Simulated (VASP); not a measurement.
TiAs:

```
As Ti
1.0
     3.68019    0.00000    0.00000
    -1.84009    3.18714    0.00000
     0.00000    0.00000    6.02367
As Ti
2 2
Direct
  0.33333 0.66667 0.25000
  0.66667 0.33333 0.75000
  0.00000 0.00000 0.00000
  0.00000 0.00000 0.50000
```

The cell is a database's computed one.

- Program: VASP 6.6.1
- Task: relaxation of cell and atoms
- Functional: PBEsol
- Potentials or basis: VASP PAW PBE potentials, release 64 (As, Ti_sv)
- Cutoff: 600 eV
- k mesh: 8 × 8 × 4
- Occupations: fermi-dirac, width 0.05 eV
- Spin: no spin polarisation

At the start: pressure -3.3 GPa; volume 17.66 Å³/atom.

Where does the relaxation end?

Over 6 steps the energy falls by 8.5 meV/atom and the volume is 17.11 Å³/atom (-3.1 %); space group P6_3/mmc (No. 194, to 0.05 Å).

Step by step:
```tsv
step	energy change (eV)	largest force (eV/Å)	pressure (GPa)	volume (Å³)
1	0.0000	0.0000	-3.34	70.65
2	-0.0115	0.0000	3.38	66.95
3	-0.0256	0.0000	0.36	68.49
4	-0.0321	0.0000	0.18	68.47
5	-0.0340	0.0000	0.05	68.45
6	-0.0340	0.0000	0.02	68.45
```

Final structure:
```xyz
4
Lattice="3.6035 0.0000 0.0000 -1.8017 3.1207 0.0000 0.0000 0.0000 6.0870" Properties=species:S:1:pos:R:3 pbc="T T T"
As    0.0000    2.0805    1.5217
As    1.8017    1.0402    4.5652
Ti    0.0000    0.0000    0.0000
Ti    3.6035    0.0000    3.0435
```

Caveat: the PAW data sets were made with another functional, which shifts forces and pressure a little.

Timing: the PBEsol cell relaxation behind this (4 atoms in its input) took 1.8 min of wall time on 2 MPI ranks of Intel Xeon Platinum 8259CL (Skylake/Cascade Lake). Launch command: `mpirun -np 2 vasp_std > vasp.out`. The host was shared, so the time is rough.
